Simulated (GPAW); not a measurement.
Ti3Al:

```
Ti Al
1.0
     2.92754    0.00000    0.00000
    -1.46377    2.53533    0.00000
     0.00000    0.00000    9.22636
Ti Al
3 1
Direct
  0.33333 0.66667 0.24941
  0.33333 0.66667 0.75059
  0.66667 0.33333 0.00000
  0.66667 0.33333 0.50000
```

The cell comes from a database or a generator and needn't be the stable form of this composition.

| Property | Result |
| --- | --- |
| Program | GPAW 26.7.0 |
| Task | relaxation of cell and atoms |
| Functional | PBEsol |
| Dispersion | D4 |
| Potentials or basis | PAW data sets generated in the run's folder for this functional |
| Cutoff | 600 eV |
| Basis | pw |
| k mesh | 8 × 8 × 2 |
| Occupations | fermi-dirac, width 0.05 eV |
| Spin | no spin polarisation |

At the start: pressure -5.0 GPa; volume 17.12 Å³/atom.

Task: Where does the relaxation end?

Result: Over 3 steps the energy falls by 9.1 meV/atom and the volume is 16.35 Å³/atom (-4.5 %); space group P-6m2 (No. 187, to 0.05 Å).

Step by step:
```csv
step,energy change (eV),largest force (eV/Å),pressure (GPa),volume (Å³)
1,0.0000,0.0603,-4.96,68.48
2,-0.0100,0.0523,-4.37,68.09
3,-0.0364,0.0111,0.18,65.39
```

Final structure:
```cif
data_structure
_symmetry_space_group_name_H-M 'P 1'
_symmetry_Int_Tables_number 1
_cell_length_a 2.8849
_cell_length_b 2.8849
_cell_length_c 9.0726
_cell_angle_alpha 90.000
_cell_angle_beta 90.000
_cell_angle_gamma 120.000
_cell_volume 65.39
loop_
_atom_site_label
_atom_site_type_symbol
_atom_site_fract_x
_atom_site_fract_y
_atom_site_fract_z
_atom_site_occupancy
Ti1 Ti 0.33333 0.66667 0.24866 1
Ti2 Ti 0.33333 0.66667 0.75134 1
Ti3 Ti 0.66667 0.33333 0.00000 1
Al1 Al 0.66667 0.33333 0.50000 1
```

Caveat: the real-space grid changes only in steps as the cell moves; pairwise dispersion overbinds metals, which lowers pressure and volume.

Time and hardware: the PBEsol+D4 cell relaxation behind this (4 atoms in its input) took 92 s of wall time on one thread of AMD EPYC 9R45 (Zen 5). The host was shared, so the time is rough.
